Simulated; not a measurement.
The cell is CaOHCl (P6_3mc) from a database structure; cell and atoms were relaxed with r2SCAN. It is hexagonal, P6_3mc (No. 186); a = 3.864 Å, c = 9.818 Å in the conventional setting, 15.87 Å³ an atom. Ca has 3 O at 2.33 Å and 4 Cl at 2.87–3.11 Å; H has 1 O at 0.97 Å and 3 Cl at 2.68 Å; Cl has 3 H at 2.68 Å and 4 Ca at 2.87–3.11 Å; O has 1 H at 0.97 Å and 3 Ca at 2.33 Å.

```cif
data_structure
_symmetry_space_group_name_H-M 'P 1'
_symmetry_Int_Tables_number 1
_cell_length_a 3.8641
_cell_length_b 3.8641
_cell_length_c 9.8179
_cell_angle_alpha 90.000
_cell_angle_beta 90.000
_cell_angle_gamma 120.000
_cell_volume 126.96
loop_
_atom_site_label
_atom_site_type_symbol
_atom_site_fract_x
_atom_site_fract_y
_atom_site_fract_z
_atom_site_occupancy
Ca1 Ca 0.33333 0.66667 0.00076 1
Ca2 Ca 0.66667 0.33333 0.50076 1
H1 H 0.00000 0.00000 0.16605 1
H2 H 0.00000 0.00000 0.66605 1
Cl1 Cl 0.33333 0.66667 0.31736 1
Cl2 Cl 0.66667 0.33333 0.81736 1
O1 O 0.00000 0.00000 0.06763 1
O2 O 0.00000 0.00000 0.56763 1
```

The questions ask for values computed with a plane-wave code on this geometry. Calculated for a static, non-magnetic cell.

Given (12×12×4 mesh): The PBE gap is direct at Γ: 5.45 eV.

Q: Estimate the gap with r2SCAN on 12×12×4.

A: With r2SCAN the gap is 6.12 eV and direct, at Γ. The gap differs by +0.67 eV from PBE's.

Q: Estimate the gap with HSE06 on 6×6×2.

A: The HSE06 gap is direct at Γ: 6.89 eV. The gap differs by +1.45 eV from PBE's.

Q: What does PBE0 give for the gap (6×6×2 mesh)?

A: The PBE0 gap is direct at Γ: 7.62 eV. The gap differs by +2.17 eV from PBE's.

Q: What are ε∞ and the Born charges with r2SCAN?

A: ε∞: 2.79 along x and y, 2.72 along z. Born charges, averaged over directions: Ca +2.32, H +0.39, Cl -1.15, O -1.57 e.

The meshes of the hybrids are coarse, so their gaps aren't converged to the digits shown.

Run times: 7 timed runs behind this (inputs of 8 atoms) took 11 to 90 s of wall time each (median 56 s), on 4 threads of Intel Xeon Platinum 8375C (Ice Lake). Among them: PBE band structure, 11 s; r2SCAN single point, 14 s; PBE relaxation, 35 s; r2SCAN relaxation, 56 s; HSE06 single point, 87 s; PBE0 single point, 90 s. Launch command: `dft run input.yaml --threads 4 --pin off --max-ram 5529MiB --backend cpu --events-out ev --progress --plain --runs-dir out`. This isn't a like-for-like benchmark. The hosts were shared, so the times are rough. The program was a development build.
